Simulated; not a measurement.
Runs of the program on ThAs. It takes space group Fm-3m (No. 225, cubic). Conventional cell: a = 5.972 Å, b = 5.972 Å, c = 5.972 Å, α = 90.00°, β = 90.00°, γ = 90.00°. Around Th (site symmetry m-3m) lie 6 As at 2.99 Å. As (site symmetry m-3m) is surrounded by 6 Th at 2.99 Å.

```tsv
task	level	potentials or basis	spin	cell	k mesh	cutoff (eV)	smearing	atoms under strain	other keys	mesh quality	gap on the mesh (eV)	pressure (GPa)
density of states	BLYP	built-in PAW	off	as given	8 × 8 × 8	420	gaussian 0.025 eV	-	-	not flagged	none	(a)
electron localisation function	PBE0	built-in PAW	SOC, no magnetisation	as given	5 × 5 × 5	420	gaussian 0.1 eV	-	-	coarse	none	(b)
elastic constants	revPBE+D3(BJ)-ATM	built-in PAW	off	as given	6 × 6 × 6	420	methfessel-paxton 0.01 eV	relaxed	scf.initial_density.chi_scale = 0; scf.n_extra_bands = 16	not flagged	none	-2.0
relaxation of cell and atoms	PBE	NC with PseudoDojo stringent (PBE files)	SOC, no magnetisation	relaxed	8 × 8 × 8	1660	cold 0.1 eV	-	-	not flagged	none	0.0
single point	PBE	built-in PAW	off	as given	8 × 8 × 8	420	fermi-dirac 0.05 eV	-	-	not flagged	none	2.1
atomic charges	PBEsol0	built-in PAW earlier set	off	volume scaled by 1.04	4 × 4 × 4	580	fermi-dirac 0.01 eV	-	-	coarse	none	-5.7
single point	PBE	built-in PAW	off	atoms moved at random, drawn with an rms of 0.05 Å	8 × 8 × 8	420	fermi-dirac 0.05 eV	-	-	not flagged	none	2.5
```

Question: Estimate the missing entries.

Answer: (a) 7.1; (b) 0.4.

Caveats: some runs use coarse meshes; spin-orbit coupling is left out, which moves the levels of the heavy elements (some runs); the PAW data sets come from PBE, with cores solved anew for the run's functional, which leaves a small shift of forces and pressure (some runs); the magnetic or orbital state may not be the lowest (some runs); the thresholds are loose for stress (some runs); the elastic tensor has a negative eigenvalue, so either the cell is unstable as it stands or the mesh is too thin (some runs); pairwise dispersion overbinds metals, which lowers pressure and volume (some runs); the plane-wave basis is chosen anew once the cell has moved, so the energies of steps on either side of that aren't comparable (some runs).

A k mesh can miss the band edges, and rows without SOC leave out spin-orbit coupling on As, Th.

A gap of «none» marks a metal or a gap under the smearing width.

The runs don't all hold the same shells in valence.

Cost: 7 timed runs behind this (inputs of 2 atoms) took 0.98 s to 4.5 min of wall time each (median 10 s), on 2 threads of Arm Neoverse V1. Among them: PBE single point (2 runs), 0.98 to 10 s each; PBE cell relaxation with spin-orbit coupling, 4.5 min. Launch command: `dft run input.yaml --threads 2 --pin off --max-ram 5120MiB --backend cpu --events-out ev --progress --plain --runs-dir out`. The times give a sense of scale, and aren't a controlled comparison. The hosts were shared, so the times are rough. The program was a development build.
